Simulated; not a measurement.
Input file:

```yaml
crystal:
  lattice:
    - [4.1764917941, 0.0, 0.0]
    - [-2.0882458971, 3.6169479924, 0.0]
    - [0.0, 0.0, 6.282978048]
  atoms:
    - { symbol: Ga, position: [0.33333333, 0.66666667, 0.0047997843] }
    - { symbol: Ga, position: [0.66666667, 0.33333333, 0.5047997843] }
    - { symbol: P, position: [0.33333333, 0.66666667, 0.3702002157] }
    - { symbol: P, position: [0.66666667, 0.33333333, 0.8702002157] }
basis:
  ecutwfc: 420
kpoints:
  mp_grid: { grid: [12, 12, 6] }
hamiltonian:
  xc: pbesol
scf:
  occupations: { method: gaussian, width: 0.01 }
output:
  forces: true
  stress: true
  eigenvalues: true
```

Run as
```bash
dft run input.yaml --threads 1 --pin off --max-ram 1331MiB --backend cpu --events-out ev --progress --plain --runs-dir out
```

The calculation used DFT PBEsol, scalar-relativistic, plane waves, PAW.

From the run's log, abridged (final results; tables in files aren't shown):

```
SCF 1 converged in 7 iterations: F = -8967.293220 eV  dr2 = 1.20e-8
SCF converged after 7 iterations
Free energy (F): -8967.293220 eV
Harris-Foulkes:  -8967.293220 eV  (|F-HF|=2.59e-8)
Internal energy: -8967.293220 eV  (E = F + TS)
E sigma→0 (E₀):  -8967.293220 eV
Fermi energy:    5.425523 eV
--- Per-component energies (eV) ---
  E_band       = -176.857375
  E_kinetic    = 364.125006
  E_local      = -4634.367770  (includes V_loc(G=0)·N_el)
  E_nonlocal   = 920.010800
  E_hartree    = 2122.851351
  E_xc         = -254.858485
  E_vxc        = -232.157682  (∫ρ·V_xc dr)
  E_paw        = -5008.476384  (= ΣΔE_a)
  E_vpaw       = -840.169424  (= ΣTr[D̂ρ^β])
  E_aug_tail   = -0.000214  (compensation charges beyond the density's cutoff)
  E_ewald      = -2478.395671
  E_core_change = 1.818148  (= ΣΔE_core)
  E_smearing   =  0.000000  (= −TS)
--- Forces (eV/Å), atoms counted from 1 ---
  atom   1  Ga     0.00000000     0.00000000    -1.06920412
  atom   2  Ga     0.00000000     0.00000000    -1.06920412
  atom   3  P      0.00000000     0.00000000     1.06920440
  atom   4  P      0.00000000     0.00000000     1.06920440
--- Stress (GPa, compression-positive) ---
      -12.692816       0.000000       0.000000
        0.000000     -12.692816       0.000000
        0.000000       0.000000       1.011113
  P = ⅓ Tr σ = -8.1248 GPa (-81.248 kbar)
--- Band table (eV; the first three rows and the last of 76) ---
  k-point 0: bands = ["-9.3487", "-9.2988", "-9.2512", "-9.2512", "-9.2394", "-9.2394", "-9.2103", "-9.2103", "-9.1924", "-9.1924", "-6.3320", "-4.2385", "-1.0870", "3.8715", "3.8715", "4.8996", "5.2807", "5.2807", "5.5701", "5.7722", "8.4639", "8.4639"]
  k-point 1: bands = ["-9.3450", "-9.3018", "-9.2508", "-9.2508", "-9.2405", "-9.2405", "-9.2088", "-9.2088", "-9.1933", "-9.1933", "-6.2452", "-4.5048", "-0.6807", "3.9439", "3.9439", "3.9921", "5.1511", "5.1511", "5.6860", "6.5018", "8.5712", "8.5712"]
  k-point 2: bands = ["-9.3352", "-9.3102", "-9.2494", "-9.2494", "-9.2434", "-9.2434", "-9.2048", "-9.2048", "-9.1960", "-9.1960", "-5.9883", "-5.0447", "0.2697", "2.7254", "4.1525", "4.1525", "4.8356", "4.8356", "6.0243", "6.8992", "8.8677", "8.8677"]
  k-point 75: bands = ["-9.3324", "-9.3324", "-9.2447", "-9.2447", "-9.2321", "-9.2321", "-9.2043", "-9.2043", "-9.2038", "-9.2038", "-4.3120", "-4.3120", "-0.7950", "-0.7950", "2.1271", "2.1271", "3.9441", "3.9441", "7.7068", "7.7068", "10.2808", "10.2808"]
```

Self-consistency was reached.

Run time: the PBEsol single point behind this (4 atoms in its input) needed 22 s of wall time on one thread (processor not recorded). The program was a development build.
